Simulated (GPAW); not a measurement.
The system is Cr3GaN.

```
Ga Cr N
1.0
     3.82920    0.00000    0.00000
     0.00000    3.82920    0.00000
     0.00000    0.00000    3.82920
Ga Cr N
1 3 1
Direct
  0.00000 0.00000 0.00000
  0.50000 0.50000 0.00000
  0.00000 0.50000 0.50000
  0.50000 0.00000 0.50000
  0.50000 0.50000 0.50000
```

The cell comes from a database or a generator and needn't be the stable form of this composition.

Base run:

* Program: GPAW 26.7.0
* Functional: PBEsol
* Potentials or basis: PAW data sets generated in the run's folder for this functional
* Cutoff: 800 eV
* Basis: pw
* k mesh: 7 × 7 × 7
* Occupations: fermi-dirac, width 0.05 eV
* Spin: collinear spin, ferromagnetic start
* Starting moments: [0.0, 3.0, 3.0, 3.0, 0.0] μB
* Hubbard terms: Cr d U = 6 eV

Its results: pressure 59.7 GPa; net moment 10.48 μB per cell; site moments Ga -0.30; Cr +3.42; N -0.04 μB.

Problem. The run is repeated on the same cell with these changes: hubbard terms from Cr d U = 6 eV to Cr d U = 8 eV. What comes out?

Solution. Pressure 70.6 GPa; net moment 10.89 μB per cell; site moments Ga -0.26; Cr +3.53; N -0.02 μB.

Caveats: the pressure on the cell as given is tens of GPa; only a ferromagnetic start was run, and an antiferromagnetic order may lie lower in energy.

Timing: two timed runs behind this (PBEsol+U band structure; inputs of 5 atoms) needed 4.2 min of wall time each, on one thread of AMD EPYC 7R43 (Zen 3). The hosts were shared with other jobs.
